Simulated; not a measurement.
**Density of states of Ga2Pt**

```
Ga Pt
1.0
     0.00000    2.95550    2.95550
     2.95550    0.00000    2.95550
     2.95550    2.95550    0.00000
Ga Pt
2 1
Direct
  0.25000 0.25000 0.25000
  0.75000 0.75000 0.75000
  0.00000 0.00000 0.00000
```

The cell comes from COD entry 9009033, which wasn't checked; take it as a given geometry.

Spin–orbit coupling is left out, though it moves levels of the heavy atoms by tenths of an eV or more.

Method: DFT, PBE, all-electron LAPW, scalar-relativistic.

Numerical set-up: a Γ-centred 12×12×12 k mesh, Fermi–Dirac smearing of 0.05 eV, basis error target 1 meV/atom, no spin polarisation.

States per eV and cell, averaged over 0.6 eV, from -11.2 to 5.4 eV, with energies (bin centres) from the Fermi level; empty bins are left out. The partial columns, the largest 5 alone, are projections on Löwdin-orthogonalised atomic shells (those that the program's projection atoms carry: the occupied ones and, for some elements, an empty d or f shell; other empty shells have no column), summed over atoms of an element. Weights on diffuse s and p shells depend on that basis and aren't pure angular character.

```
E (eV)  total  Pt 5d  Ga 4p  Ga 4s  Pt 6s  Ga 3d
 -11.0   0.10   0.00   0.01   0.05   0.03   0.00
 -10.4   0.27   0.00   0.07   0.12   0.07   0.00
  -9.8   0.40   0.01   0.13   0.17   0.09   0.00
  -9.2   0.54   0.02   0.18   0.22   0.10   0.00
  -8.6   0.76   0.07   0.24   0.31   0.11   0.00
  -8.0   0.66   0.08   0.19   0.29   0.08   0.00
  -7.4   0.57   0.09   0.12   0.31   0.04   0.00
  -6.8   2.34   0.76   0.45   1.09   0.00   0.02
  -6.2   0.85   0.43   0.17   0.23   0.01   0.00
  -5.6   0.63   0.29   0.22   0.08   0.04   0.00
  -5.0   2.80   1.88   0.79   0.07   0.03   0.01
  -4.4   3.07   2.26   0.67   0.04   0.07   0.02
  -3.8   3.59   2.83   0.53   0.08   0.10   0.03
  -3.2   4.76   4.18   0.32   0.07   0.14   0.03
  -2.6   1.11   0.63   0.27   0.10   0.08   0.01
  -2.0   1.03   0.42   0.40   0.12   0.06   0.00
  -1.4   1.01   0.33   0.48   0.13   0.04   0.00
  -0.8   1.24   0.36   0.68   0.13   0.03   0.00
  -0.2   1.19   0.28   0.70   0.15   0.02   0.00
   0.4   1.15   0.20   0.65   0.23   0.01   0.00
   1.0   0.85   0.10   0.59   0.09   0.01   0.00
   1.6   0.57   0.07   0.35   0.10   0.01   0.00
   2.2   0.72   0.13   0.30   0.24   0.01   0.00
   2.8   1.47   0.18   0.65   0.54   0.02   0.00
   3.4   1.24   0.14   0.58   0.42   0.01   0.00
   4.0   0.41   0.05   0.20   0.12   0.00   0.00
   4.6   1.07   0.09   0.45   0.27   0.15   0.00
   5.2   1.67   0.12   0.84   0.27   0.20   0.00
```

**Question.** Where is the centre of the filled Pt 5d states between -14 eV and the top of the filled states?

**Answer.** -3.91 eV from the Fermi level.

Cost: the run behind this (3 atoms in its input) needed 1.7 min of wall time on one thread (processor not recorded). The program was a development build.
